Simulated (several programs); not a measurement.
Many methods on one cell: BaO (Fm-3m)

Measured values to be reproduced:
- volume: 21.24 Å³ an atom (from the lattice constants; cubic cell edge; a printed reference work on rock salt and zinc blende crystal structures)

A 2-atom cell of BaO started from a crystallographic database, relaxed with r2SCAN in the unnamed code, was computed with several methods. Space group Fm-3m (No. 225), cubic; conventional cell a = 5.544 Å, 21.30 Å³ an atom. Ba is surrounded by 6 O at 2.77 Å; O is surrounded by 6 Ba at 2.77 Å. The values are computed, spin-unpolarised.

```
Ba O
1.0
     0.00000    2.77194    2.77194
     2.77194    0.00000    2.77194
     2.77194    2.77194    0.00000
Ba O
1 1
Cartesian
  0.0000 0.0000 0.0000
  2.7719 2.7719 2.7719
```

Gaps and times are for a single point on this cell; volume and bulk modulus come from each method's own relaxation or energy curve at fixed shape. Times are rough, from shared hosts (Arm Neoverse V1; Arm Neoverse V2; Intel Xeon Platinum 8259CL CPU @ 2.50GHz). A dagger marks a closed or tiny gap in a crystal that DFT finds insulating: a failure of the method or a wrong SCF state. PM6 (MOPAC), PM7 (MOPAC), GFN2-xTB (tblite) treat a cluster of cells at its zone centre, which samples few k points: where these miss a band edge, the gap comes out too large for that reason alone. Gaps from k meshes are read at a limited set of points (mesh, symmetry points, PBE's band edges), so each method's own least gap may be somewhat smaller. xTB and the PM methods were fitted mostly to molecules, and can miss a solid's gap by electronvolts. Minimal bases can be far off for gaps. Times of the plane-wave ladder aren't listed, since it ran on unlike processors and cards. GLLB-SC's gap includes the derivative discontinuity. G0W0 is at finite bands, cutoff and mesh. d marks a direct gap, i an indirect one (no mark: not told apart), a dash a value that wasn't computed or didn't pass its checks.

```csv
method,kind,gap (eV),own volume (Å³/atom),bulk modulus (GPa),atoms computed,processor time
PBEsol,semilocal,–,20.68,–,2,–
light PBE (260 eV and a coarse mesh),light plane-wave,2.08 d,–,–,2,0.89 s
LDA,semilocal,1.91 d,20.06,–,2,–
PBE,semilocal,2.05 d,21.64,69,2,–
r2SCAN,semilocal,2.38 d,21.30,76,2,–
PM7 (MOPAC),semi-empirical,2.62,–,–,cluster,–
GFN2-xTB (tblite),tight binding,0.00†,–,–,cluster,–
PBE+SOC,semilocal,2.01 d,–,–,2,–
GLLB-SC (GPAW),model potential,4.54,–,–,2,–
PBE/SZV (CP2K),small basis,overlap 0.20†,–,–,2,–
G0W0@LDA (140 eV screening cutoff),many-body,3.25,–,–,2,–
PM6 (MOPAC),semi-empirical,2.67,–,–,cluster,–
PBE/DZVP (CP2K),small basis,2.19 d,22.29,70,2,–
G0W0@PBE (260 eV screening cutoff),many-body,3.36,–,–,2,–
G0W0@r2SCAN (180 eV screening cutoff),many-body,3.40,–,–,2,–
G0W0@PBE0 (180 eV screening cutoff),many-body,4.09,–,–,2,–
G0W0@HSE06 (180 eV screening cutoff),many-body,3.86,–,–,2,–
PBE/single zeta (GPAW),small basis,1.76 d,–,–,2,–
PBE0,hybrid,4.05 d,–,–,2,–
HSE06,hybrid,3.32 d,21.16,–,2,–
DDH-PBE0,hybrid,3.96 d,–,–,2,–
r2SCANh,hybrid,3.12 d,–,–,2,–
r2SCAN0,hybrid,4.27 d,–,–,2,–
HSE06+SOC,hybrid,3.28 d,–,–,2,–
```

Against HSE06 (3.32 eV) and with closed or daggered gaps left aside, the nearest gap at the points sampled is that of G0W0@PBE (260 eV screening cutoff) (+0.04 eV) and the farthest that of PBE/single zeta (GPAW) (-1.56 eV). HSE06 is only a yardstick of convenience, and nearness to it can be luck.

Volumes against r2SCAN's: PBEsol -2.9 %, LDA -5.8 %, PBE +1.6 %, PBE/DZVP (CP2K) +4.6 %, HSE06 -0.6 %.

Runs without a result: GFN1-xTB (tblite) (single point).

Comparison with experiment:
- Volume, measured 21.24 Å³ an atom: PBEsol -2.6 %, LDA -5.6 %, PBE +1.9 %, r2SCAN +0.3 %, PBE/DZVP (CP2K) +4.9 %, HSE06 -0.4 %.
The calculations are for a static lattice; samples hold vibrations, temperature and, in optical gaps, excitons. A measured value is shown where most reports agree with it, and only for the quantities listed.

Only the rows marked +SOC include spin-orbit coupling.
